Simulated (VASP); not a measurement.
# LiGaO2 (R3m) in VASP: single point with PBEsol

Aim: the single point of LiGaO2 with PBEsol.

Everything below comes from runs of VASP 6.6.1. Logs are shortened: lines on timing, memory, paths and dates and some standing lists are left out, and cuts for length are marked.

## (1) The cell of the first run

It takes space group R3m (No. 160, trigonal). Conventional cell: a = 3.029 Å, b = 3.029 Å, c = 14.432 Å, α = 90.00°, β = 90.00°, γ = 120.00°. Around Li (site symmetry 3m) lie 6 O at 2.18 to 2.21 Å. Ga (site symmetry 3m) is surrounded by 6 O at 2.05 to 2.07 Å. O (site symmetry 3m) has 3 Ga at 2.05 Å and 3 Li at 2.18 Å as nearest neighbours. O (site symmetry 3m) is surrounded by 3 Ga at 2.07 Å and 3 Li at 2.21 Å.

Measurements of this composition are mostly on another form, of space group No. 33.

## (2) Single point, PBEsol (mode 11 frozen in at -0.038 Å, equal normal strain along x and y +0.0400)

INCAR

```
ALGO     = Normal         # electronic algorithm
EDIFF    = 1E-6           # SCF threshold, eV
ENCUT    = 520            # plane-wave cutoff, eV
GGA      = PS             # functional
ISIF     = 2              # what is computed and relaxed
ISMEAR   = 0              # smearing method
LASPH    = True           # aspherical terms in the spheres
LCHARG   = False          # write CHGCAR
LREAL    = False          # projectors in reciprocal space
LWAVE    = False          # write WAVECAR
NBANDS   = 22             # bands
NELM     = 60             # most SCF steps
PREC     = Accurate       # precision mode
SIGMA    = 0.05           # smearing width, eV
```

KPOINTS

```
k-points
0
Gamma
  9 9 9
```

POSCAR

```
LiGaO2
1.0
    1.5146186735      0.8744654988      4.8107969616
   -1.5146186735      0.8744654988      4.8107969616
    0.0000000000     -1.7489309977      4.8107969616
Li Ga O
1 1 2
Direct
   -0.0026052509     -0.0026052509     -0.0026052509
    0.5006895164      0.5006895164      0.5006895164
    0.2409366227      0.2409366227      0.2409366227
    0.7571885905      0.7571885905      0.7571885905
```

Potentials or basis: VASP PAW PBE potentials, release 64 (Li_sv, Ga_d, O).

Launch:

```bash
> cat potpaw_PBE.64/Li_sv/POTCAR potpaw_PBE.64/Ga_d/POTCAR potpaw_PBE.64/O/POTCAR > POTCAR
> mpirun -np 1 vasp_std > vasp.out
```

OUTCAR:

```text
EDIFF = 1E-6
   ENCUT = 520
   GGA = PS
   ISIF = 2
   ISMEAR = 0
   LASPH = True
   LREAL = False
   NELM = 60
   PREC = Accurate

 ion  position               nearest neighbor table
   1  0.997  0.997  0.997-   3 2.18   3 2.18   3 2.18   4 2.21   4 2.21   4 2.21
   2  0.501  0.501  0.501-   3 2.05   3 2.05   3 2.05   4 2.07   4 2.07   4 2.07
   3  0.241  0.241  0.241-   2 2.05   2 2.05   2 2.05   1 2.18   1 2.18   1 2.18
   4  0.757  0.757  0.757-   2 2.07   2 2.07   2 2.07   1 2.21   1 2.21   1 2.21

  LATTYP: Found a trigonal (rhomboedric) cell.
 ALAT       =     5.1188404000
 COS(alpha) =     0.8248970626

  Lattice vectors:

 A1 = (   1.5146186735,   0.8744654988,   4.8107969616)
 A2 = (  -1.5146186735,   0.8744654988,   4.8107969616)
 A3 = (   0.0000000000,  -1.7489309977,   4.8107969616)

Analysis of symmetry for initial positions (statically):
=====================================================================
 Subroutine PRICEL returns:
 Original cell was already a primitive cell.

 Routine SETGRP: Setting up the symmetry group for a
 trigonal (rhombohedral) supercell.

 Subroutine GETGRP returns: Found  6 space group operations
 (whereof  6 operations were pure point group operations)
 out of a pool of 12 trial point group operations.

The static configuration has the point symmetry C_3v.

Analysis of symmetry for dynamics (positions and initial velocities):
=====================================================================
 Subroutine PRICEL returns:
 Original cell was already a primitive cell.

 Routine SETGRP: Setting up the symmetry group for a
 trigonal (rhombohedral) supercell.

 Subroutine GETGRP returns: Found  6 space group operations
 (whereof  6 operations were pure point group operations)
 out of a pool of 12 trial point group operations.

The dynamic configuration has the point symmetry C_3v.

 Subroutine INISYM returns: Found  6 space group operations
 (whereof  6 operations are pure point group operations),
 and found     1 'primitive' translations

----------------------------------------------------------------------------------------

                                     Primitive cell

  volume of cell :      38.2309

  direct lattice vectors                    reciprocal lattice vectors
     1.514618674  0.874465499  4.810796962     0.330116094  0.190592616  0.069288589
    -1.514618674  0.874465499  4.810796962    -0.330116094  0.190592616  0.069288589
     0.000000000 -1.748930998  4.810796962     0.000000000 -0.381185231  0.069288589

  length of vectors
     5.118840400  5.118840400  5.118840400     0.387431399  0.387431399  0.387431399

  position of ions in fractional coordinates (direct lattice)
     0.997394749  0.997394749  0.997394749
     0.500689516  0.500689516  0.500689516
     0.240936623  0.240936623  0.240936623
     0.757188591  0.757188591  0.757188591

  ion indices of the primitive-cell ions
   primitive index   ion index
                 1           1
                 2           2
                 3           3
                 4           4

----------------------------------------------------------------------------------------

 KPOINTS: k-points

Automatic generation of k-mesh.
 Grid dimensions read from file:
 generate k-points for:    9    9    9

 Generating k-lattice:

  Cartesian coordinates                     Fractional coordinates (reciprocal lattice)
     0.036679566  0.021176957  0.007698732     0.111111111  0.000000000  0.000000000
    -0.036679566  0.021176957  0.007698732     0.000000000  0.111111111  0.000000000
     0.000000000 -0.042353915  0.007698732    -0.000000000 -0.000000000  0.111111111

  Length of vectors
     0.043047933  0.043047933  0.043047933

  Shift w.r.t. Gamma in fractional coordinates (k-lattice)
     0.000000000  0.000000000  0.000000000

 Subroutine IBZKPT returns following result:
 ===========================================

 Found     85 irreducible k-points:

 Following reciprocal coordinates:
            Coordinates               Weight
  0.000000  0.000000  0.000000      1.000000
  0.111111 -0.000000  0.000000      6.000000
  0.222222 -0.000000 -0.000000      6.000000
  0.333333  0.000000  0.000000      6.000000
  0.444444 -0.000000 -0.000000      6.000000
  0.111111  0.111111  0.000000      6.000000
[... 16 lines left out ...]
 -0.333333  0.333333  0.000000      6.000000
  0.444444  0.444444  0.000000      6.000000
 [... further k-points ...]
   k-points           NKPTS =     85   k-points in BZ     NKDIM =     85   number of bands    NBANDS=     22
   number of dos      NEDOS =    301   number of ions     NIONS =      4
   total plane-waves  NPLWV =  64000
   dimension x,y,z NGX =    40 NGY =   40 NGZ =   40
   dimension x,y,z NGXF=    80 NGYF=   80 NGZF=   80
   ions per type =               1   1   2
   NGX,Y,Z   is equivalent  to a cutoff of  12.99, 12.99, 12.99 a.u.
   NGXF,Y,Z  is equivalent  to a cutoff of  25.98, 25.98, 25.98 a.u.
 SYSTEM =  unknown system
   PREC   = accura    normal or accurate (medium, high low for compatibility)
   ISTART =      0    job   : 0-new  1-cont  2-samecut
   ICHARG =      2    charge: 1-file 2-atom 10-const
   ISPIN  =      1    spin polarized calculation?
   LNONCOLLINEAR =      F non collinear calculations
   LSORBIT =      F    spin-orbit coupling
   LASPH  =      T    aspherical Exc in radial PAW
   ENCUT  =  520.0 eV  38.22 Ry    6.18 a.u.   9.52  9.52  9.52*2*pi/ulx,y,z
   NELM   =     60;   NELMIN=  2; NELMDL= -5     # of ELM steps
   EDIFF  = 0.1E-05   stopping-criterion for ELM
   LREAL  =      F    real-space projection
   EDIFFG = 0.1E-04   stopping-criterion for IOM
   NSW    =      0    number of steps for IOM
   IBRION =     -1    ionic relax: 0-MD 1-quasi-New 2-CG
   NFREE  =      0    steps in history (QN), initial steepest desc. (CG)
   ISIF   =      2    stress and relaxation
   ISYM   =      2    0-nonsym 1-usesym 2-fastsym
   POTIM  = 0.5000    time-step for ionic-motion
   TEBEG  =    0.0;   TEEND  =   0.0 temperature during run
   PSTRESS=    0.0 pullay stress
   NELECT =      28.0000    total number of electrons
   NUPDOWN=      -1.0000    fix difference up-down
   EMIN   =  10.00;   EMAX   =-10.00  energy-range for DOS
   EFERMI =   0.00;   METHOD = LEGACY
   ISMEAR =     0;   SIGMA  =   0.05  broadening in eV -4-tet -1-fermi 0-gaus
   EFERMI_NEDOS =   21; number of points for ismear=-14 and -15
   IALGO  =     38    algorithm
   IMIX   =      4    mixing-type and parameters
     AMIX     =   0.40;   BMIX     =  1.00
     AMIX_MAG =   1.60;   BMIX_MAG =  1.00
  volume/ion in A,a.u.               =       9.56        64.50
  Fermi-wavevector in a.u.,A,eV,Ry     =   1.475671  2.788613 29.628097  2.177604
  Thomas-Fermi vector in A             =   2.590291
   LORBIT       =      0    0 simple, 1 ext, 2 COOP (PROOUT), +10 PAW based schemes
   GGA     = PS    functional components
   LHFCALC =     F    Hartree Fock is set to
   AEXX    =    0.0000 exact exchange contribution
   IVDW    =     0    specifies the selected vdW correction
   LEPSILON=     F    determine dielectric tensor
   LRPA    =     F    only Hartree local field effects (RPA)
 non-spin polarized calculation
 Gauss-broadening in eV      SIGMA  =   0.05
  energy-cutoff  :      520.00
  volume of cell :       38.23
 maximum number of plane-waves:      1055
 NGX is ok and might be reduce to    40
   NGX = 19   NGY = 19   NGZ = 19

 number of electron      28.0000005 magnetization

 Free energy of the ion-electron system (eV)
  ---------------------------------------------------
  ext. energy  EPLUGINS =         0.00000000
  ---------------------------------------------------
  free energy    TOTEN  =       -23.75132179 eV

  energy without entropy =      -23.75132179  energy(sigma->0) =      -23.75132179

 E-fermi :   3.2525     XC(G=0): -11.4055

 val. band max:        2.9715614897   @ k =  -0.1111   0.2222   0.1111
 cond. band min:       6.0780412685   @ k =   0.0000   0.0000   0.0000
 fundamental gap:      3.1064797788
 Fermi energy:         3.2525285351

 k-point     1 :       0.0000    0.0000    0.0000
  band No.  band energies     occupation
      1     -39.3344      2.00000
      2     -14.8768      2.00000
      3     -13.0898      2.00000
      4      -9.5750      2.00000
      5      -9.5750      2.00000
      6      -9.5366      2.00000
[... 14 lines left out ...]
     21      20.8513      0.00000
     22      21.6384      0.00000

 k-point     2 :       0.1111   -0.0000    0.0000
  band No.  band energies     occupation
      1     -39.3323      2.00000
      2     -14.7501      2.00000
      3     -13.1068      2.00000
      4      -9.5511      2.00000
      5      -9.5254      2.00000
      6      -9.5054      2.00000
[... 14 lines left out ...]
     21      19.9605      0.00000
     22      20.4967      0.00000

 k-point     3 :       0.2222   -0.0000   -0.0000
  band No.  band energies     occupation
      1     -39.3272      2.00000
      2     -14.4067      2.00000
      3     -13.1491      2.00000
      4      -9.5048      2.00000
      5      -9.5041      2.00000
      6      -9.4388      2.00000
[... 14 lines left out ...]
     21      18.7095      0.00000
     22      19.0972      0.00000
[... 476 lines left out ...]
 k-point    23 :      -0.3333    0.3333    0.0000
  band No.  band energies     occupation
      1     -39.3147      2.00000
      2     -13.5088      2.00000
      3     -13.1506      2.00000
      4      -9.4377      2.00000
      5      -9.4302      2.00000
      6      -9.3537      2.00000
[... 14 lines left out ...]
     21      16.8723      0.00000
     22      17.5473      0.00000

 k-point    24 :       0.4444    0.4444    0.0000
  band No.  band energies     occupation
      1     -39.3174      2.00000
      2     -13.6296      2.00000
      3     -13.2304      2.00000
      4      -9.5601      2.00000
      5      -9.4920      2.00000
      6      -9.3537      2.00000
[... 14 lines left out ...]
     21      16.5092      0.00000
     22      18.9025      0.00000

 [... further k-points ...]

------------------------ aborting loop because EDIFF is reached ----------------------------------------

  FORCE on cell =-STRESS in cart. coord.  units (eV):
  Direction    XX          YY          ZZ          XY          YZ          ZX
  --------------------------------------------------------------------------------------
  -------------------------------------------------------------------------------------
  Total       -3.6343451     -3.6343451     -1.2147766      0.0000000      0.0000000     -0.0000000
  in kB     -152.3079162   -152.3079162    -50.9087836      0.0000000      0.0000000     -0.0000000
  external PRESSURE =    -118.5082053 kB  Pullay stress =       0.0000000 kB

 VOLUME and BASIS-vectors are now :
 -----------------------------------------------------------------------------
  energy-cutoff  :      520.00
  volume of cell :       38.23
      direct lattice vectors                 reciprocal lattice vectors
     1.514618674  0.874465499  4.810796962     0.330116094  0.190592616  0.069288589
    -1.514618674  0.874465499  4.810796962    -0.330116094  0.190592616  0.069288589
     0.000000000 -1.748930998  4.810796962     0.000000000 -0.381185231  0.069288589

 POSITION                                       TOTAL-FORCE (eV/Angst)
 -----------------------------------------------------------------------------------
      0.00000     -0.00000     14.39479         0.000000     -0.000000      0.243461
      0.00000     -0.00000      7.22615         0.000000      0.000000     -0.617358
      0.00000     -0.00000      3.47729         0.000000      0.000000     -0.232419
      0.00000     -0.00000     10.92804         0.000000     -0.000000      0.606316
 -----------------------------------------------------------------------------------
    total drift:                               -0.000000     -0.000000     -0.000309

  FREE ENERGIE OF THE ION-ELECTRON SYSTEM (eV)
  ---------------------------------------------------
  free  energy   TOTEN  =       -23.7513217939 eV

  energy  without entropy=      -23.7513217939  energy(sigma->0) =      -23.75132179
```

Wall time 56 s (1 thread of Intel Xeon 6975P-C (Granite Rapids), shared host); peak memory 0.27 GiB.

What came out:

```
Free energy            : -23.7513 eV
Largest force          : 0.617 eV/Å
Band gap on the k mesh : 3.11 eV, indirect (least direct gap 3.18 eV)
```

Forces on the atoms (eV/Å):
```
Li   0.000  0.000  0.243
Ga   0.000  0.000 -0.617
O    0.000  0.000 -0.232
O    0.000  0.000  0.606
```

Levels at points of the mesh, in eV from the valence-band top:
| k point | band 11 | band 12 | band 13 | band 14 | band 15 | band 16 | band 17 | band 18 |
| --- | --- | --- | --- | --- | --- | --- | --- | --- |
| (0.00, 0.00, 0.00) | -0.66 | -0.29 | -0.29 | -0.07 | 3.11 | 6.11 | 12.20 | 12.23 |

Caveat: the cutoff is under 1.25 times the usual one of these potentials, so pressure, stress and relaxed cells hold a basis-set (Pulay) error; the PAW data sets were made with another functional, which shifts forces and pressure a little; an odd mesh through Γ misses points on the zone boundary, where band edges often lie.
